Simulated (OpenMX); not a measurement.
## TiPbO3: equation of state with LDA

The system is TiPbO3.

```
Pb Ti O
1.0
     3.87955    0.00000    0.00000
     0.00000    3.87955    0.00000
     0.00000    0.00000    4.28589
Pb Ti O
1 1 3
Cartesian
  0.0000 0.0000 0.5297
  1.9398 1.9398 2.4966
  1.9398 1.9398 4.2678
  1.9398 0.0000 2.1179
  0.0000 1.9398 2.1179
```

The cell is a database's computed one.

```
Program             : OpenMX 3.8.5
Task                : equation of state
Functional          : LDA
Potentials or basis : OpenMX 2013 LDA set, Pb8.0-s3p2d2f2, Ti7.0-s3p2d2f1, O6.0-s3p2d2, fixed grid of 54 × 54 × 56 points
k mesh              : 7 × 7 × 7
Occupations         : fermi-dirac, width 0.05 eV
Spin                : no spin polarisation
```

```yaml
Equilibrium_volume: 12.44 Å³/atom
Bulk_modulus_at_fixed_shape_and_positions: 190 GPa
Pressure_derivative_of_the_bulk_modulus: 4.5
```

Energy against volume, from the lowest point:
| volume (Å³/atom) | energy (meV/atom) |
| --- | --- |
| 12.127 | 4.67 |
| 12.385 | 0.00 |
| 12.643 | 1.78 |
| 12.901 | 9.43 |
| 13.159 | 22.27 |
| 13.417 | 39.68 |
| 13.675 | 61.24 |

Caveat: volumes in these bases differ from converged ones by about 1 %, for some elements by several; the cell was scaled at fixed shape and fractional positions, which overstates the stiffness of a crystal with free parameters, most of all of layers and chains; the basis of atomic orbitals isn't converged, which shifts pressures, moduli and gaps. Spin-orbit coupling is left out, which matters for the levels of Pb.
